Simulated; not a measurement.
HS₂NO₄F₂: field gradients at two levels of theory

Cell: a Materials Project structure (computed, not necessarily an observed phase).

Space group P2_1 (No. 4); a = 5.2968, b = 7.9784, c = 6.9264 Å, β = 100.36°.

```
site  Wyckoff  site symmetry       x       y       z
   H       2a              1  0.0414  0.0044  0.7799
  S3       2a              1  0.6764  0.9323  0.8952
  S5       2a              1  0.7710  0.2097  0.6334
   N       2a              1  0.8469  0.0284  0.7514
  O9       2a              1  0.7976  0.7761  0.9490
 O11       2a              1  0.4112  0.9495  0.8135
 O13       2a              1  0.6371  0.3189  0.7419
 O15       2a              1  0.9906  0.2562  0.5548
 F17       2a              1  0.7266  0.0469  0.0851
 F19       2a              1  0.5639  0.1410  0.4574
```

One atom of each set is listed.

First run. Computed with an electronic-structure code: DFT, PBE, plane waves and PAW, scalar-relativistic, 420 eV cutoff, Γ-centred 5×3×4 k-points, Fermi–Dirac smearing 0.02 eV.

```tsv
site	V_zz (10²¹ V/m²)	η
H	3.04	0.22
S3	-8.05	0.86
S5	-8.93	0.58
N	-11.30	0.41
O9	11.61	0.06
O11	12.14	0.03
O13	11.42	0.02
O15	11.41	0.19
F17	24.4	0.05
F19	24.3	0.10
```

Second run. The same atoms and settings, except that the functional is r2SCAN and the cutoff is 500 eV.

(1) Given the first result, estimate the second.

Answers

(1) 

```csv
site,V_zz,η,change of V_zz
H,2.98,0.23,-0.06
S3,-8.67,0.88,-0.62
S5,-9.59,0.60,-0.66
N,-11.67,0.42,-0.37
O9,12.07,0.06,+0.46
O11,12.56,0.03,+0.42
O13,11.87,0.02,+0.45
O15,11.86,0.19,+0.45
F17,25.3,0.05,+0.99
F19,25.3,0.09,+0.96
```

The largest change of V_zz is on F17, from 24.4 to 25.3. In per cent, |V_zz| changes by -2 on H, +7 to +8 on S, +3 on N, +3 to +4 on O, +4 on F (all sites that start above 0.5).

For the first run: The largest force is 0.5 eV/Å, so the atoms aren't at the calculated equilibrium and relaxing them would move these values.
For the second run: The largest force is 0.8 eV/Å, so the atoms aren't at the calculated equilibrium and relaxing them would move these values.

Cost: of two timed runs behind this (inputs of 20 atoms), the shorter took 80 s of wall time and the longer 2.7 min, on one thread of Arm Neoverse V1. Launch command: `dft run input.yaml --threads 1 --pin off --max-ram 2560MiB --backend cpu --events-out ev --progress --plain --runs-dir out`. The hosts were shared, so the times are rough. The program was a development build.
